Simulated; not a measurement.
TlCl: the effect of exact exchange

Crystal: TlCl.

```
Tl Cl
1.0
     0.00000    3.21955    3.21955
     3.21955    0.00000    3.21955
     3.21955    3.21955    0.00000
Tl Cl
1 1
Direct
  0.00000 0.00000 0.00000
  0.50000 0.50000 0.50000
```

The cell comes from a database or a generator and needn't be the stable form of this composition.

Alike in all runs:

- Program: an electronic-structure code
- Task: single point
- Functional: HSE06 form with a typed share of exact exchange
- Potentials or basis: built-in PAW
- Cutoff: 420 eV (not typed: the program's choice for these potentials)
- k mesh: 4 × 4 × 4
- Occupations: fermi-dirac, width 0.05 eV
- Spin: no spin polarisation

Problem. One run gave: gap on the mesh 3.67 eV. Which exact exchange did it use?
A. 0.1
B. 0.5
C. 0.3
D. 0.2
E. 0.4

Solution. E.

```tsv
exact exchange	gap on the mesh (eV)
0.05	2.57
0.1	2.72
0.15	2.88
0.2	3.03
0.25	3.19
0.3	3.35
0.4	3.67
0.5	3.99
```

Caveats: all runs use coarse meshes; spin-orbit coupling is left out, which as a rule narrows the gap of such compounds by several tenths of an eV.

A k mesh can miss the band edges.

Timing: 8 timed runs behind this (inputs of 2 atoms) took 6.1 to 11 s of wall time each (median 8.8 s), on 2 threads of Arm Neoverse V2 or Intel Xeon 6975P-C (Granite Rapids). The hosts were shared, so the times are rough. The program was a development build.
